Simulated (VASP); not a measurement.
# CeH2 (Fm-3m) in VASP: a series of runs

The runs below take CeH2 through single point, with PBE.

Program: VASP 6.6.1. These are calculated values, not measurements. Logs are shortened: lines on timing, memory, paths and dates and some standing lists are left out, and cuts for length are marked.

## (1) The crystal as given

The structure is cubic, space group Fm-3m (No. 225). Conventional cell: a = 5.590 Å, b = 5.590 Å, c = 5.590 Å, α = 90.00°, β = 90.00°, γ = 90.00°. Around Ce (site symmetry m-3m) lie 8 H at 2.42 Å. Around H (site symmetry -43m) lie 4 Ce at 2.42 Å.

## (2) Single point, PBE, collinear spin, ferromagnetic start

INCAR reads:

```
ADDGRID = False
ALGO = Normal
EDIFF = 1E-6
ENCUT = 550
GGA = PE
ISIF = 2
ISMEAR = 1
ISPIN = 2
LASPH = True
LCHARG = False
LMAXMIX = 6
LORBIT = 11
LREAL = False
LWAVE = False
MAGMOM = 1 0 0
NBANDS = 18
NELM = 100
PREC = Accurate
SIGMA = 0.1
```

KPOINTS reads:

```
k-points
0
Gamma
  5 5 5
```

POSCAR reads:

```
CeH2
1.0
    0.0000000000      2.7950000000      2.7950000000
    2.7950000000      0.0000000000      2.7950000000
    2.7950000000      2.7950000000      0.0000000000
Ce H
1 2
Direct
    0.0249930000     -0.0000330000     -0.0200730000
    0.7716790000      0.7272930000      0.7488480000
    0.2701140000      0.2698760000      0.2277270000
```

Potentials or basis: VASP PAW PBE potentials, release 64 (Ce, H).

Run with:

```sh
$ cat potpaw_PBE.64/Ce/POTCAR potpaw_PBE.64/H/POTCAR > POTCAR
$ mpirun -np 1 vasp_std > vasp.out
```

OUTCAR:

```text
EDIFF = 1E-6
   ENCUT = 550
   GGA = PE
   ISIF = 2
   ISMEAR = 1
   ISPIN = 2
   LASPH = True
   LORBIT = 11
   LREAL = False
   NELM = 100
   PREC = Accurate

 Found     63 irreducible k-points:

 Following reciprocal coordinates:
            Coordinates               Weight
  0.000000  0.000000  0.000000      1.000000
  0.200000  0.000000  0.000000      2.000000
  0.000000  0.200000  0.000000      2.000000
  0.000000  0.000000  0.200000      2.000000
  0.200000  0.200000  0.200000      2.000000
  0.400000  0.000000  0.000000      2.000000
   k-points           NKPTS =     63   k-points in BZ     NKDIM =     63   number of bands    NBANDS=     18
   number of dos      NEDOS =    301   number of ions     NIONS =      3
   total plane-waves  NPLWV =  27000
   dimension x,y,z NGX =    30 NGY =   30 NGZ =   30
   dimension x,y,z NGXF=    60 NGYF=   60 NGZF=   60
   ions per type =               1   2
   NGX,Y,Z   is equivalent  to a cutoff of  12.62, 12.62, 12.62 a.u.
   NGXF,Y,Z  is equivalent  to a cutoff of  25.24, 25.24, 25.24 a.u.
 SYSTEM =  unknown system
   PREC   = accura    normal or accurate (medium, high low for compatibility)
   ISTART =      0    job   : 0-new  1-cont  2-samecut
   ICHARG =      2    charge: 1-file 2-atom 10-const
   ISPIN  =      2    spin polarized calculation?
   LNONCOLLINEAR =      F non collinear calculations
   LSORBIT =      F    spin-orbit coupling
   LASPH  =      T    aspherical Exc in radial PAW
   ENCUT  =  550.0 eV  40.42 Ry    6.36 a.u.   7.56  7.56  7.56*2*pi/ulx,y,z
   NELM   =    100;   NELMIN=  2; NELMDL= -5     # of ELM steps
   EDIFF  = 0.1E-05   stopping-criterion for ELM
[... 12 lines left out ...]
   EMIN   =  10.00;   EMAX   =-10.00  energy-range for DOS
   EFERMI =   0.00;   METHOD = LEGACY
   ISMEAR =     1;   SIGMA  =   0.10  broadening in eV -4-tet -1-fermi 0-gaus
   EFERMI_NEDOS =   21; number of points for ismear=-14 and -15
   IALGO  =     38    algorithm
   IMIX   =      4    mixing-type and parameters
     AMIX     =   0.40;   BMIX     =  1.00
     AMIX_MAG =   1.60;   BMIX_MAG =  1.00
  volume/ion in A,a.u.               =      14.56        98.23
  Fermi-wavevector in a.u.,A,eV,Ry     =   1.120450  2.117343 17.080856  1.255408
  Thomas-Fermi vector in A             =   2.257096
   LORBIT       =     11    0 simple, 1 ext, 2 COOP (PROOUT), +10 PAW based schemes
   GGA     = PE    functional components
   LHFCALC =     F    Hartree Fock is set to
   AEXX    =    0.0000 exact exchange contribution
   IVDW    =     0    specifies the selected vdW correction
   LEPSILON=     F    determine dielectric tensor
   LRPA    =     F    only Hartree local field effects (RPA)
 spin polarized calculation
 Methfessel and Paxton  Order N= 1 SIGMA  =   0.10
  energy-cutoff  :      550.00
  volume of cell :       43.67
 maximum number of plane-waves:      1296
 NGX is ok and might be reduce to    30
   NGX = 15   NGY = 15   NGZ = 15

 number of electron      14.0000000 magnetization       0.9381584

 Free energy of the ion-electron system (eV)
  ---------------------------------------------------
  ext. energy  EPLUGINS =         0.00000000
  ---------------------------------------------------
  free energy    TOTEN  =       -14.16703509 eV

  energy without entropy =      -14.16187088  energy(sigma->0) =      -14.16531369

 E-fermi :   5.4317     XC(G=0):  -9.7117

 val. band max:        5.4289559130   @ k =   0.0000   0.0000   0.4000
 cond. band min:       5.4316911669   @ k =   0.0000   0.2000  -0.4000
 fundamental gap:      0.0027352539
 Fermi energy:         5.4316892979

 spin component 1

 k-point     1 :       0.0000    0.0000    0.0000
  band No.  band energies     occupation
      1     -29.5363      1.00000
      2     -11.9267      1.00000
      3     -11.9098      1.00000
      4     -11.8747      1.00000
      5      -1.1593      1.00000
      6       2.9042      1.00000
[... 10 lines left out ...]
     17       8.6717      0.00000
     18       8.6790      0.00000
[... 85 lines left out ...]
 k-point     6 :       0.4000    0.0000    0.0000
  band No.  band energies     occupation
      1     -29.4595      1.00000
      2     -12.6584      1.00000
      3     -12.0142      1.00000
      4     -11.9926      1.00000
      5       0.1215      1.00000
      6       2.3787      1.00000
[... 10 lines left out ...]
     17       9.7044      0.00000
     18      10.1220      0.00000

 [... further k-points ...]

 spin component 2

 k-point     1 :       0.0000    0.0000    0.0000
  band No.  band energies     occupation
      1     -29.1440      1.00000
      2     -11.6392      1.00000
      3     -11.5877      1.00000
      4     -11.5156      1.00000
      5      -1.0479      1.00000
      6       2.9606      1.00000
[... 10 lines left out ...]
     17       8.9204      0.00000
     18       8.9339      0.00000
[... 85 lines left out ...]
 k-point     6 :       0.4000    0.0000    0.0000
  band No.  band energies     occupation
      1     -29.0648      1.00000
      2     -12.3416      1.00000
      3     -11.7201      1.00000
      4     -11.6616      1.00000
      5       0.1867      1.00000
      6       2.4568      1.00000
[... 10 lines left out ...]
     17       9.9651      0.00000
     18      10.4584      0.00000

 [... further k-points ...]

------------------------ aborting loop because EDIFF is reached ----------------------------------------

  FORCE on cell =-STRESS in cart. coord.  units (eV):
  Direction    XX          YY          ZZ          XY          YZ          ZX
  --------------------------------------------------------------------------------------
  -------------------------------------------------------------------------------------
  Total       -0.8662625     -0.8482426     -0.8750354     -0.3158674     -0.1900446      0.1265860
  in kB      -31.7822503    -31.1211216    -32.1041186    -11.5888393     -6.9725358      4.6443067
  external PRESSURE =     -31.6691635 kB  Pullay stress =       0.0000000 kB

 VOLUME and BASIS-vectors are now :
 -----------------------------------------------------------------------------
  energy-cutoff  :      550.00
  volume of cell :       43.67
      direct lattice vectors                 reciprocal lattice vectors
     0.000000000  2.795000000  2.795000000    -0.178890877  0.178890877  0.178890877
     2.795000000  0.000000000  2.795000000     0.178890877 -0.178890877  0.178890877
     2.795000000  2.795000000  0.000000000     0.178890877  0.178890877 -0.178890877

 POSITION                                       TOTAL-FORCE (eV/Angst)
 -----------------------------------------------------------------------------------
      5.53380      2.80875      2.86476         0.072920      0.046039     -0.065692
      4.12581      4.24987      4.18963         0.075032     -0.137095      0.217638
      1.39080      1.39147      1.50927        -0.147953      0.091057     -0.151946
 -----------------------------------------------------------------------------------
    total drift:                                0.000061      0.000050      0.000113

  FREE ENERGIE OF THE ION-ELECTRON SYSTEM (eV)
  ---------------------------------------------------
  free  energy   TOTEN  =       -14.1670350901 eV

  energy  without entropy=      -14.1618708820  energy(sigma->0) =      -14.16531369

 total charge

# of ion       s       p       d       f       tot
--------------------------------------------------
    1        2.040   5.727   0.712   1.051   9.530
    2        0.539   0.005   0.000   0.000   0.544
    3        0.539   0.005   0.000   0.000   0.544
--------------------------------------------------
tot          3.119   5.737   0.712   1.051  10.619

 magnetization (x)

# of ion       s       p       d       f       tot
--------------------------------------------------
    1       -0.001   0.002   0.038   0.773   0.812
    2       -0.005   0.001   0.000   0.000  -0.005
    3       -0.005   0.001   0.000   0.000  -0.005
--------------------------------------------------
tot         -0.012   0.003   0.038   0.773   0.802
```

OSZICAR:

```text
N       E                     dE             d eps       ncg     rms          rms(c)
DAV:   1     0.106586337329E+03    0.10659E+03   -0.55187E+03  4544   0.888E+02
DAV:   2    -0.233803078321E+01   -0.10892E+03   -0.88667E+02  5396   0.160E+02
DAV:   3    -0.147438105172E+02   -0.12406E+02   -0.11986E+02  5144   0.710E+01
[... 36 lines left out ...]
DAV:  40    -0.141668161536E+02   -0.72730E-04   -0.14548E-04  6286   0.100E-01    0.187E-01
DAV:  41    -0.141668555253E+02   -0.39372E-04   -0.12746E-04  6136   0.895E-02    0.155E-01
DAV:  42    -0.141670152327E+02   -0.15971E-03   -0.25182E-04  6506   0.103E-01    0.158E-01
DAV:  43    -0.141670344483E+02   -0.19216E-04   -0.45118E-06  4884   0.194E-02    0.159E-01
DAV:  44    -0.141670350901E+02   -0.64180E-06   -0.47355E-07  2658   0.651E-03
   1 F= -.14167035E+02 E0= -.14165314E+02  d E =-.516421E-02  mag=     0.9376
```

stdout:

```text
POSCAR found type information on POSCAR CeH
 POSCAR found :  2 types and       3 ions
 scaLAPACK will be used
 LDA part: xc-table for (Slater+PW92), standard interpolation
 POSCAR, INCAR and KPOINTS ok, starting setup
 FFT: planning ... GRIDC
 FFT: planning ... GRID_SOFT
 FFT: planning ... GRID
 WAVECAR not read
 entering main loop
```

Wall time 7.3 min (1 thread of Intel Xeon Platinum 8259CL at 2.50GHz (Skylake/Cascade Lake), shared host); peak memory 0.27 GiB.

These settings aren't checked as converged: the numbers below hold their error.

Results:

```yaml
Free_energy: -14.1670 eV
Pressure: -3.2 GPa
Largest_force: 0.268 eV/Å
Band_gap_on_the_k_mesh: none (metal or under the smearing width)
Net_moment: 0.94 μB per cell
Site_moments: Ce +0.81; H -0.01 μB
Valence_electrons_inside_the_program's_atomic_spheres: Ce 9.53; H 0.54
```

Caveat: the k mesh is coarse (spacing up to 0.39 Å⁻¹), so the values aren't converged; the magnetic or orbital state may not be the lowest; spin-orbit coupling is left out, which moves the levels of the heavy elements; without U or exact exchange the f levels are misplaced, which can close gaps and shift moments and volumes.

## (3) Single point, PBE, collinear spin, ferromagnetic start

INCAR, as its differences from that of step 2:

```diff
@@ -3,3 +3,3 @@
 EDIFF = 1E-6
-ENCUT = 550
+ENCUT = 300
 GGA = PE
```

KPOINTS reads:

```
k-points
0
Gamma
  7 7 7
```

POSCAR reads:

```
CeH2
1.0
    0.0000000000      2.7950000000      2.7950000000
    2.7950000000      0.0000000000      2.7950000000
    2.7950000000      2.7950000000      0.0000000000
Ce H
1 2
Direct
    0.0000000000      0.0000000000      0.0000000000
    0.7500000000      0.7500000000      0.7500000000
    0.2500000000      0.2500000000      0.2500000000
```

Potentials or basis: VASP PAW PBE potentials, release 64 (Ce, H).

Run with:

```sh
$ cat potpaw_PBE.64/Ce/POTCAR potpaw_PBE.64/H/POTCAR > POTCAR
$ mpirun -np 1 vasp_std > vasp.out
```

Wall time 31 s (1 thread of Intel Xeon Platinum 8259CL at 2.50GHz (Skylake/Cascade Lake), shared host); peak memory 0.15 GiB.

The run converged, but some of its settings lie outside the range that counts as converged, so its numbers aren't taken as properties of the crystal.

Results:

| Quantity | Value |
| --- | --- |
| Free energy | -14.1714 eV |
| Band gap on the k mesh | none (metal or under the smearing width) |
| Net moment | 0.90 μB per cell |
| Site moments | Ce +0.80; H -0.01 μB |
| Valence electrons inside the program's atomic spheres | Ce 9.49; H 0.55 |

Caveat: the cutoff is under 1.25 times the usual one of these potentials, so pressure, stress and relaxed cells hold a basis-set (Pulay) error; the magnetic or orbital state may not be the lowest; spin-orbit coupling is left out, which moves the levels of the heavy elements; without U or exact exchange the f levels are misplaced, which can close gaps and shift moments and volumes.

## (4) Single point, PBE, collinear spin, ferromagnetic start

INCAR is that of step 3.

KPOINTS is that of step 3.

POSCAR reads:

```
CeH2
1.0
    0.0000000000      2.7950000000      2.7950000000
    2.7950000000      0.0000000000      2.7950000000
    2.7950000000      2.7950000000      0.0000000000
Ce H
1 2
Direct
    0.0249930000     -0.0000330000     -0.0200730000
    0.7716790000      0.7272930000      0.7488480000
    0.2701140000      0.2698760000      0.2277270000
```

Run with:

```sh
$ cat potpaw_PBE.64/Ce/POTCAR potpaw_PBE.64/H/POTCAR > POTCAR
$ mpirun -np 1 vasp_std > vasp.out
```

Run time: 7.5 min. Hardware: 1 thread of Intel Xeon Platinum 8259CL at 2.50GHz (Skylake/Cascade Lake), shared host; peak memory 0.24 GiB.

The run converged, but some of its settings lie outside the range that counts as converged, so its numbers aren't taken as properties of the crystal.

Results:

```
Free energy                                           : -14.1627 eV
Largest force                                         : 0.264 eV/Å
Band gap on the k mesh                                : none (metal or under the smearing width)
Net moment                                            : 0.90 μB per cell
Site moments                                          : Ce +0.81; H -0.00 μB
Valence electrons inside the program's atomic spheres : Ce 9.50; H 0.55
```

Caveat: the cutoff is under 1.25 times the usual one of these potentials, so pressure, stress and relaxed cells hold a basis-set (Pulay) error; the magnetic or orbital state may not be the lowest; spin-orbit coupling is left out, which moves the levels of the heavy elements; without U or exact exchange the f levels are misplaced, which can close gaps and shift moments and volumes.

## (5) Single point, PBE, collinear spin, ferromagnetic start

INCAR, as its differences from that of step 4:

```diff
@@ -3,3 +3,3 @@
 EDIFF = 1E-6
-ENCUT = 300
+ENCUT = 700
 GGA = PE
```

KPOINTS reads:

```
k-points
0
Gamma
  5 5 5
```

POSCAR reads:

```
CeH2
1.0
    0.0000000000      2.7950000000      2.7950000000
    2.7950000000      0.0000000000      2.7950000000
    2.7950000000      2.7950000000      0.0000000000
Ce H
1 2
Direct
    0.0000000000      0.0000000000      0.0000000000
    0.7500000000      0.7500000000      0.7500000000
    0.2500000000      0.2500000000      0.2500000000
```

Run with:

```sh
$ cat potpaw_PBE.64/Ce/POTCAR potpaw_PBE.64/H/POTCAR > POTCAR
$ mpirun -np 1 vasp_std > vasp.out
```

Run time: 59 s. Hardware: 1 thread of Intel Xeon Platinum 8259CL at 2.50GHz (Skylake/Cascade Lake), shared host; peak memory 0.25 GiB.

These settings aren't checked as converged: the numbers below hold their error.

What came out:

| Quantity | Value |
| --- | --- |
| Free energy | -14.1833 eV |
| Pressure | -3.6 GPa |
| Band gap on the k mesh | none (metal or under the smearing width) |
| Net moment | 1.01 μB per cell |
| Site moments | Ce +0.84; H -0.01 μB |
| Valence electrons inside the program's atomic spheres | Ce 9.53; H 0.54 |

Caveat: the k mesh is coarse (spacing up to 0.39 Å⁻¹), so the values aren't converged; the magnetic or orbital state may not be the lowest; spin-orbit coupling is left out, which moves the levels of the heavy elements; without U or exact exchange the f levels are misplaced, which can close gaps and shift moments and volumes.

## (6) For comparison

An earlier run on the cell as given: functional PBE; potentials or basis VASP PAW PBE potentials, release 64 (Ce, H); cutoff 520 eV; k mesh 8 × 8 × 8; occupations fermi-dirac, width 0.05 eV; collinear spin, ferromagnetic start; starting moments [1.0, 0.0, 0.0] μB.

* Pressure: -3.6 GPa
* Band gap on the k mesh: none (metal or under the smearing width)
* Net moment: 0.97 μB per cell
* Site moments: Ce +0.85; H -0.01 μB
* Valence electrons inside the program's atomic spheres: Ce 9.53; H 0.54
